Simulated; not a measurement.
This script drives the program, Python API.

Script `eps_mg3zno4.py`:
```python
"""High-frequency dielectric tensor and Born charges of Mg3ZnO4."""

import warnings

import dft as az
import numpy as np

warnings.simplefilter("ignore", az.DeckWarning)

lattice = az.Lattice.of(
    (3.026189, 0.0, 0.0),
    (0.0, 3.026189, 0.0),
    (0.0, 0.0, 8.553236),
)
sites = [
    ("Mg", (0.5, 0.5, 0.75043)),
    ("Mg", (0.0, 0.0, 0.5)),
    ("Mg", (0.5, 0.5, 0.24957)),
    ("Zn", (0.0, 0.0, 0.0)),
    ("O", (0.0, 0.0, 0.25308)),
    ("O", (0.5, 0.5, 0.0)),
    ("O", (0.0, 0.0, 0.74692)),
    ("O", (0.5, 0.5, 0.5)),
]
xtal = az.Crystal(lattice=lattice)
for symbol, position in sites:
    xtal = xtal.atom(symbol, position)

# an insulator: whole occupations
job = (
    xtal.calculation()
    .functional("pbesol", dispersion="D3(BJ)")
    .basis(20 * az.Ry, xc_grid=3)
    .accuracy("medium")
    .kpoints(spacing=0.72)
    .mixing("anderson", beta=0.7)
    .scf(extra_bands=6)
    .occupations("fixed")
    .dielectric()
)
result = job.run(threads=1, pin="off")
response = result.dielectric
eps = np.asarray(response.eps_inf)

values = np.linalg.eigvalsh(eps)
print("principal values of eps_inf:", np.round(values, 3))
print("refractive indices:", np.round(np.sqrt(values), 3))
for site, z in zip(result.lattice.sites, response.zstar_e):
    print(f"{site.symbol:2s} Z* trace/3 = {np.trace(z) / 3:+.3f} e")
print(f"charge neutrality missed by {response.zstar_sum_residual_pre_e:.4f} e before the sum rule")
```

It is started by `python eps_mg3zno4.py`. How long does it take on 1 thread of Arm Neoverse V1 (shared host), and how much memory does it need?

It took about 47 s, with a peak of 0.59 GiB, for 1 run of the engine.

```console
$ python eps_mg3zno4.py
principal values of eps_inf: [3.766 3.839 3.839]
refractive indices: [1.941 1.959 1.959]
Mg Z* trace/3 = +2.010 e
Mg Z* trace/3 = +2.070 e
Mg Z* trace/3 = +2.010 e
Zn Z* trace/3 = +2.323 e
O  Z* trace/3 = -2.060 e
O  Z* trace/3 = -2.221 e
O  Z* trace/3 = -2.060 e
O  Z* trace/3 = -2.071 e
charge neutrality missed by 0.1204 e before the sum rule
```

The settings weren't tested for convergence. The cutoff lies under the one recommended for these potentials. Under fixed occupations the level called the Fermi level is the highest filled one on the SCF mesh; off the mesh a filled band can lie a little above it. Averages over directions belong to no single polarisation, least of all in layered crystals. Pressure is positive in compression. This cell is a computed structure, which may not be the phase found in nature. This is the electronic (clamped-ion) response; a semilocal gap that is too small tends to raise it. The typed mesh is that of the SCF; the response is solved on denser meshes that the run picks. The script silences the warnings on its input, which a real study should read.

(Lines on the test bed's own set-up are left out of the output.)
